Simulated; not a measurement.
# InRh (Pm-3m): a series of runs, part 2 of 2

### 3 Phonons, PBEsol

The input, input.yaml:

```yaml
crystal:
  lattice:
    - [3.196, 0.0, 0.0]
    - [0.0, 3.196, 0.0]
    - [0.0, 0.0, 3.196]
  atoms:
    - { symbol: In, position: [0.5, 0.5, 0.5] }
    - { symbol: Rh, position: [0.0, 0.0, 0.0] }
hamiltonian:
  xc: pbesol
  pseudopotentials: { kind: paw }
kpoints:
  mp_grid: { grid: [8, 8, 8] }
scf:
  occupations: { method: fermi_dirac, width: 0.05 }
phonons:
  method: dfpt
  qmesh: [2, 2, 2]
  temperatures: { t_max: 1000, t_step: 100 }
  qpath:
    path:
      - [[0.0, 0.0, 0.0], [0.0, 0.5, 0.0], [0.5, 0.5, 0.0], [0.0, 0.0, 0.0], [0.5, 0.5, 0.5], [0.0, 0.5, 0.0]]
      - [[0.5, 0.5, 0.0], [0.5, 0.5, 0.5]]
    npoints: 8
```

Potentials or basis: built-in PAW.

Command:

```bash
> dft run input.yaml --threads 2 --pin off --max-ram 5632MiB --backend cpu --events-out ev --progress --plain --runs-dir out
```

What it wrote:

```text
Warning: RAYON_NUM_THREADS=2 ignored (pool sized by the plan → 2); use --threads N
Engine: dft, x86_64-unknown-linux-gnu
Pseudopotentials: kind: paw
Pseudopotential: In, paw, valence charge 13, recommended cutoff 420 eV (normal), In.paw
Pseudopotential: Rh, paw, valence charge 17, recommended cutoff 420 eV (normal), Rh.paw
Functional definition: PBEsol
  exchange = pbesol_x
  correlation = pbesol_c
Crystal: 2 atoms, lattice volume = 32.645 Å³
Basis set: ecut = 420 eV, 619 PW (Γ), exchange–correlation on 48×48×48 points (8 copies of the dense FFT grid, shifted against one another)
Bands: 19, of which v1, the nominal top of the filled ones, is band 15 counted from 1 (14 counted from 0)
Symmetry: 48 space group operations
[... 76 lines left out ...]
--- Phonons (Γ-DFPT): 2 representative perturbations + reference (Σ response iterations 7) ---
  ASR residual: 1.100e-5 → 0.000e0 eV/Å²; symmetrization residual: 2.827e-5 eV/Å²
  ASR residual per site (eV/Å²): 1.10e-5 1.02e-5
  Γ frequencies (cm⁻¹): 0.00 0.00 0.00 175.78 175.78 175.78
--- Phonons (arbitrary-q DFPT): 4 irreducible q on the 2×2×2 mesh ---
  q = [0.0000, 0.0000, 0.0000] (star 1, of the zone-centre solve; hermiticity 9.17e-6, symmetrization 8.06e-13): -0.00 0.00 0.00 175.78 175.78 175.78
  q = [0.0000, 0.0000, -0.5000] (star 3, 4 solved perturbations in 400 linear systems a pass and spin channel, the states on 125 of 512 k-point pairs; hermiticity 3.26e-14, symmetrization 1.60e-12): 112.21 112.21 125.81 125.81 167.13 185.22
  q = [0.0000, -0.5000, -0.5000] (star 3, 4 solved perturbations in 400 linear systems a pass and spin channel, the states on 125 of 512 k-point pairs; hermiticity 2.58e-6, symmetrization 5.66e-13): 85.39 85.39 117.93 123.15 206.50 206.50
  q = [-0.5000, -0.5000, -0.5000] (star 1, 2 solved perturbations on 75 of 512 k-point pairs; hermiticity 4.51e-14, symmetrization 1.85e-12): 124.86 124.86 124.86 167.36 167.36 167.36
  sum rule: each row above includes the acoustic sum rule's correction from the zone centre's row sums; it moved no ω² by more than (0.16 cm⁻¹)²
  mesh force constants: q→R imaginary residual 2.32e-17; ASR residual 1.100e-5 → 0.000e0 eV/Å²; symmetrization residual 5.329e-15 eV/Å²
  interpolated dispersion: 50 rows × 6 modes
  density of states and harmonic sums: on the 20×20×20 q-mesh, interpolated from the force constants of a 2×2×2 supercell (no non-analytic term)
  largest difference from the sums on the solved wave vectors: F 8.25e-2 eV, S 1.15e-4 and C_V 3.23e-5 eV/K
  zero-point energy: 0.050468 eV/cell   skipped modes (ω ≤ 0): 3   left out of the sums: 6.25e-5 of the cell's modes: C_V's classical limit lies that fraction below 3 k_B per atom; for a crystal, a wire or a layer, F and S can be off by more, and a phonons.interpolated_qmesh denser along its periods is the remedy for the sampling
```

phbands.tsv:

```text
# q_distance	omega_0_inv_cm	omega_1_inv_cm	omega_2_inv_cm	omega_3_inv_cm	omega_4_inv_cm	omega_5_inv_cm	omega_0_thz	omega_1_thz	omega_2_thz	omega_3_thz	omega_4_thz	omega_5_thz
# format = dft-phbands/1
[... 51 lines left out ...]
7.186027	116.359853	116.359853	124.613125	161.071752	176.033902	176.033902	3.488381	3.488381	3.735807	4.828810	5.277364	5.277364
7.308900	122.375066	122.375066	124.798020	165.748287	169.898072	169.898072	3.668712	3.668712	3.741351	4.969009	5.093416	5.093416
7.431772	124.862882	124.862882	124.862882	167.359470	167.359470	167.359470	3.743295	3.743295	3.743295	5.017311	5.017311	5.017311
```

phdos.tsv:

```text
# omega_inv_cm	omega_thz	g_bin_mean(omega)[modes/inv_cm]
# format = dft-phdos/2
# interpolated_qmesh = 20 20 20
# force_constants_supercell = 2 2 2
# lo_to_splitting: not included (the non-analytic LO-TO correction is not applied to the interpolated dynamical matrix; polar crystals: no LO-TO splitting at GAMMA, and LO and other optical branches, acoustic branches and sound speeds, and with them the density of states and the thermodynamics, can be off between the wave vectors that the force constants were sampled on, most near GAMMA; a larger extent of the force constants narrows that region and is not shown to mend the acoustic slopes)
# g_bin_mean(omega): the modes in a bin one row spacing wide, centred on omega, divided by that spacing. A flat band (one whose frequency is the same at every q-point) is counted whole in the row whose bin holds it (on the edge of two bins, in the lower row). The modes of the run's own cell are the sum of g_bin_mean times the row spacing in inv_cm (a plain sum, not the trapezoid rule); for a one-atom cell on a GAMMA-only q-mesh every row is zero, so that sum is 0, not 3
0.000000	0.000000	6.314833e-9
0.413001	0.012381	1.641857e-7
0.826003	0.024763	6.188536e-7
1.239004	0.037144	1.376634e-6
1.652005	0.049526	2.437525e-6
2.065007	0.061907	3.801529e-6
[... 493 lines left out ...]
206.087660	6.178353	3.315155e-3
206.500661	6.190734	1.189717e-4
```

Run time: 58 s. Hardware: 2 threads of AMD EPYC 7R43 (Zen 3), shared host; peak memory 0.64 GiB.

What came out:

```
Free energy              : -11865.0286 eV
Band gap on the k mesh   : none (metal or under the smearing width)
Highest phonon frequency : 206 cm⁻¹
```

Phonon frequencies in cm⁻¹ (negative: imaginary):
```tsv
q point	frequencies
(0.000, 0.000, 0.000)	0 0 0 176 176 176
(0.000, 0.000, -0.500)	112 112 126 126 167 185
(0.000, -0.500, -0.500)	85 85 118 123 206 206
(-0.500, -0.500, -0.500)	125 125 125 167 167 167
```

Caveat: the q mesh is small, so phonon branches between its points and thermal values are rough; the PAW data sets come from PBE, with cores solved anew for the run's functional, which leaves a small shift of forces and pressure; some levels weren't fully converged.

### 4 Elastic constants, PBEsol

The input, input.yaml:

```yaml
crystal:
  lattice:
    - [3.196, 0.0, 0.0]
    - [0.0, 3.196, 0.0]
    - [0.0, 0.0, 3.196]
  atoms:
    - { symbol: In, position: [0.5, 0.5, 0.5] }
    - { symbol: Rh, position: [0.0, 0.0, 0.0] }
hamiltonian:
  xc: pbesol
  pseudopotentials: { kind: paw }
kpoints:
  mp_grid: { grid: [8, 8, 8] }
scf:
  occupations: { method: fermi_dirac, width: 0.05 }
output:
  forces: true
  stress: true
elastic:
  mode: clamped_ion
  stencil: two_point
```

Potentials or basis: built-in PAW.

Command:

```bash
> dft run input.yaml --threads 2 --pin off --max-ram 5632MiB --backend cpu --events-out ev --progress --plain --runs-dir out
```

What it wrote:

```text
Warning: RAYON_NUM_THREADS=2 ignored (pool sized by the plan → 2); use --threads N
Engine: dft, x86_64-unknown-linux-gnu
Pseudopotentials: kind: paw
Pseudopotential: In, paw, valence charge 13, recommended cutoff 420 eV (normal), In.paw
Pseudopotential: Rh, paw, valence charge 17, recommended cutoff 420 eV (normal), Rh.paw
Functional definition: PBEsol
  exchange = pbesol_x
  correlation = pbesol_c
Crystal: 2 atoms, lattice volume = 32.645 Å³
Basis set: ecut = 420 eV, 619 PW (Γ), exchange–correlation on 48×48×48 points (8 copies of the dense FFT grid, shifted against one another)
Bands: 19, of which v1, the nominal top of the filled ones, is band 15 counted from 1 (14 counted from 0)
Symmetry: 48 space group operations
[... 104 lines left out ...]
--- Elastic constants: 2 strain directions × 2 members + reference (group order 48) ---
  dense FFT box of the reference and of every strained cell: 24×24×24
  strains applied: 11, 23; error gains: componentwise 1.00 (the most a stress slope's error grows in a printed constant), spectral 1.73 (1 for all six strains in a standard setting)
  C = ∂σ_k/∂η_j (tension-positive GPa; Voigt order 11 22 33 23 13 12):
       129.065    188.597    188.597     -0.000     -0.000     -0.000
       188.597    129.065    188.597     -0.000     -0.000     -0.000
       188.597    188.597    129.065     -0.000     -0.000     -0.000
        -0.000     -0.000     -0.000     90.855      0.000      0.000
         0.000      0.000     -0.000      0.000     90.855      0.000
        -0.000      0.000      0.000      0.000      0.000     90.855
  reference stress σ⁰ (GPa):      1.155      1.155      1.155     -0.000     -0.000      0.000
  C* (energy form; C + prestress term) asymmetry max|C*_kj − C*_jk| = 2.842e-14 GPa — a small one proves nothing (zero by symmetry where the batch's group is 432, −43m or m−3m); a large one is finite-difference/SCF noise where every solve meets its electron count
  moduli (Voigt/Reuss/Hill, GPa): K = 168.75/168.75/168.75   G = 42.61/-146.32/-51.86   E = -173.32   ν = 0.671
  mechanically stable: NO (min eigenvalue of sym C = -59.53 GPa)
  strain η (Voigt 11):  stress-route row diagonal C_11 = 129.07 GPa, energy-path curvature d²(F+E_count+ΔE)/dδ²/Ω₀ = 128.85 GPa
         δ    σ_11 (GPa)             F (eV)   n_scf  n_hpsi   n_pw
    -2.000e-3       0.8924      -11865.0290633       8   27462    651
     2.000e-3       1.4086      -11865.0281230       5   18828    656
  strain η (Voigt 23):  stress-route row diagonal C_44 = 90.86 GPa, energy-path curvature d²(F+E_count+ΔE)/dδ²/Ω₀ = 90.13 GPa
         δ    σ_23 (GPa)             F (eV)   n_scf  n_hpsi   n_pw
    -2.000e-3      -0.1817      -11865.0286049       6   32615    653
     2.000e-3       0.1817      -11865.0286049       5   25251    653
```

It took 13 s on 2 threads of AMD EPYC 7R43 (Zen 3), shared host; peak memory 0.42 GiB.

Results:

- Free energy: -11865.0286 eV
- Pressure: -1.2 GPa
- Band gap on the k mesh: none (metal or under the smearing width)
- Clamped-ion elastic constants C11, C12, C44: 129, 189, 91 GPa
- Voigt bulk modulus: 169 GPa

Elastic tensor in Voigt notation (GPa, ions clamped, in the Cartesian axes of the cell as first typed):
```
129 189 189   0   0   0
189 129 189   0   0   0
189 189 129   0   0   0
  0   0   0  91   0   0
  0   0   0   0  91   0
  0   0   0   0   0  91
```

Caveat: the elastic tensor has a negative eigenvalue, so either the cell is unstable as it stands or the mesh is too thin; the PAW data sets come from PBE, with cores solved anew for the run's functional, which leaves a small shift of forces and pressure.

### 5 Overview

```tsv
task	spin	points for each segment of the path	q mesh	atoms under strain	gap on the mesh (eV)	pressure (GPa)
band structure	SOC, no magnetisation	14	-	-	none	-1.2
phonons	off	8	2 × 2 × 2	-	none	-
elastic constants	off	-	-	clamped	none	-1.2
```

Alike in all rows: level PBEsol; potentials or basis built-in PAW; cell as given; k mesh 8 × 8 × 8; cutoff (eV) 420; smearing fermi-dirac 0.05 eV.

Caveats: the PAW data sets come from PBE, with cores solved anew for the run's functional, which leaves a small shift of forces and pressure; some levels weren't fully converged (some runs); the elastic tensor has a negative eigenvalue, so either the cell is unstable as it stands or the mesh is too thin (some runs).

Total energies depend on the potentials used, so only differences within one code and one set of settings carry meaning.
